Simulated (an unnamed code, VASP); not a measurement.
# One calculation of GaP, two programs

```
Ga P
1.0
     3.84172    0.00000    0.00000
    -1.92086    3.32703    0.00000
     0.00000    0.00000    6.33293
Ga P
2 2
Direct
  0.33333 0.66667 0.00005
  0.66667 0.33333 0.50005
  0.33333 0.66667 0.37395
  0.66667 0.33333 0.87395
```

Measurements of this composition are mostly on another form, of space group No. 216.

Alike in both runs: task single point; functional PBE; k mesh 8 × 8 × 4; occupations gaussian, width 0.012 eV; no spin polarisation.

|  | VASP | unnamed code |
| --- | --- | --- |
| version | VASP 6.6.1 | unnamed code |
| potentials or method | VASP PAW PBE potentials, release 64 (Ga_d, P) | unnamed-code PAW |
| plane-wave cutoff (eV) | 520 | 420 |
| valence electrons in the cell | 36 | 36 |

The unnamed code gave:

* gap on the k mesh at the Fermi level (eV): 1.37
* least direct gap on the mesh (eV): 1.37
* pressure (GPa): 2.5

Task: What did VASP give for the same quantities?

Result: gap on the k mesh at the Fermi level (eV): 1.37; least direct gap on the mesh (eV): 1.37; pressure (GPa): 2.6.

A k mesh can miss the band edges.

Time and hardware:

|  | VASP | unnamed code |
| --- | --- | --- |
| wall time | not given | 3.4 s |
| run on | 1 core | 2 threads |
| processor | AMD EPYC 7R43 (Zen 3) | Intel Xeon at 2.7 GHz |
| launch command | `mpirun -np 1 vasp_std > vasp.out` | `dft run input.yaml --threads 2 --pin off --max-ram 5632MiB --backend cpu --events-out ev --progress --plain --runs-dir out` |

Each run was timed once on a shared host, so it is rough. A run may also have computed things that aren't shown. The unnamed code was a development build.
